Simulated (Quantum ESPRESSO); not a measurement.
**WO3 under changes of volume**

One of the cells (14.987 Å³/atom); the others are scaled copies at fixed shape and fractional positions:

```
W O
1.0
     7.29800    0.00000    0.00000
    -3.64900    6.32025    0.00000
     0.00000    0.00000    3.89900
W O
3 9
Cartesian
  -1.8245 3.1601 0.0000
  1.8245 3.1601 0.0000
  3.6490 0.0000 0.0000
  2.3208 1.3399 0.0000
  -1.3282 4.9804 0.0000
  3.6490 3.6405 0.0000
  1.3282 4.9804 0.0000
  4.9772 1.3399 0.0000
  0.0000 2.6798 0.0000
  -1.8245 3.1601 1.9495
  1.8245 3.1601 1.9495
  3.6490 0.0000 1.9495
```

| Quantity | Value |
| --- | --- |
| Program | Quantum ESPRESSO 7.5 |
| Functional | LDA |
| Potentials or basis | GBRV 1.5 LDA |
| Cutoff | 762 eV |
| Density cutoff | 6095 eV |
| k mesh | 3 × 3 × 6 |
| Occupations | fermi-dirac, width 0.05 eV |
| Spin | no spin polarisation |

```tsv
volume (Å³/atom)	energy over the lowest point (meV/atom)	pressure (GPa)	gap on the mesh (eV)	largest force (eV/Å)
14.088	?	?	?	?
14.387	7.09	6.3	0.58	0.242
14.687	0.00	1.0	0.55	0.002
14.987	2.16	-3.6	0.52	0.226
15.287	12.56	-7.8	0.49	0.430
15.586	30.37	-11.5	0.47	0.616
15.886	54.74	-14.8	0.44	0.787
```

Q: What does the run at 14.088 Å³/atom give?

A: Energy over the lowest point 24.50 meV/atom; pressure 12.1 GPa; gap on the mesh 0.60 eV; largest force 0.508 eV/Å.

Worked out: A Birch-Murnaghan fit of order 3 (a polynomial in V^(-2/3)) to the other rows has its minimum at 14.76 Å³/atom with B0 = V·E''(V) = 236 GPa and B' = 4.6 at fixed shape and positions, which overstates the stiffness. It gives 24.49 meV/atom at 14.088 Å³/atom, against the run's 24.50, and -dE/dV = 12.3 GPa, against 12.1. A straight line through the other rows of the gap, of slope -1.4 eV per unit of ln V, extrapolates to 0.61 eV, against the run's 0.60.

Energies are extrapolated to zero smearing.

Caveats: spin-orbit coupling is left out, which moves the levels of the heavy elements; an odd mesh through Γ misses points on the zone boundary, where band edges often lie.

Cost: 7 timed runs behind this (LDA single point; inputs of 12 atoms) took 1.8 to 2 min of wall time each (median 1.9 min), on 2 MPI ranks of Intel Xeon 6975P-C (Granite Rapids). Launch command: `OMP_NUM_THREADS=1 mpirun -n 2 pw.x -nk 2 -in pw.in > pw.out`. The hosts were shared, so the times are rough.
